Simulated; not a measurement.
The system is NbRh.

```
Rh Nb
1.0
     2.84200    0.00000    0.00000
     0.00000    2.84200    0.00000
     0.00000    0.00000    3.80900
Rh Nb
1 1
Direct
  0.50000 0.50000 0.50000
  0.00000 0.00000 0.00000
```

Base run:

```yaml
Program: an electronic-structure code
Functional: r2SCAN
Potentials_or_basis: all-electron LAPW, scalar-relativistic
Cutoff: 247 eV (chosen from the basis error)
Basis_error_allowed: 0.001 eV/atom
k_mesh: 9 × 9 × 7
Occupations: fermi-dirac, width 0.05 eV
Spin: no spin polarisation
Hubbard_terms: Nb d U = 8 eV, Rh d U = 8 eV
```

Its results: band gap on the k mesh none (metal or under the smearing width); pressure 27.7 GPa.

Q: The run is repeated on the same cell with these changes: hubbard terms from Nb d U = 8 eV, Rh d U = 8 eV to Nb d U = 6 eV, Rh d U = 6 eV. What comes out?

A: Band gap on the k mesh none (metal or under the smearing width); pressure 13.7 GPa.

Caveats: U is the effective U less J, on atomic orbitals that reach past the spheres; U without spin polarisation on a metal has little footing; the U is typed as a test and isn't derived for this compound; the density of states is complete only up to the lowest level of the last band computed.

Of two timed runs behind this (inputs of 2 atoms), the shorter needed 78 s of wall time and the longer 81 s, on one thread of Arm Neoverse N1. Launch command: `dft run input.yaml --threads 1 --pin off --max-ram 3072MiB --backend cpu --events-out ev --progress --plain --runs-dir out`. The hosts were shared, and the program was a development build.
